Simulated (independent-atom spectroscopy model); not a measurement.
**Ba₃BPO₃: microprobe k-ratios**

Material: Ba₃BPO₃, density 4.707 g/cm³ (from a cell in the Crystallography Open Database). k-ratios are calculated against notional pure-element standards by Monte Carlo with 8000 tracks; absorption is included, secondary fluorescence is not, and H to Be give no line. Absorption of lines under 1 keV comes from tables that are poor there, so their k-ratios are uncertain by tens of per cent; lines near an edge of the matrix are ill-defined too.

Input settings:

```yaml
task: "epma"
elements: ["Ba", "B", "P", "O"]
counts: [3, 1, 1, 3]
density: 4.707   # g/cm^3
beam_energy: 20.0   # keV
take_off_angle: 40   # deg
```

Beam 20 keV at normal incidence, take-off angle 40°.

```csv
line,mass share (%),k-ratio,k / mass fraction,escaping fraction,mean depth (nm)
Ba Lα,82.1,0.771,0.94,0.89,540
B Kα,2.2,0.0162,0.75,0.09,680
P Kα,6.2,0.0402,0.65,0.48,610
O Kα,9.6,0.0606,0.63,0.25,660
```

Run: 0.85 s of CPU time on 1 thread of Intel(R) Xeon(R) Processor @ 2.60GHz (shared host), peak memory 0.87 GiB. The time includes the standards where they had not yet been cached.
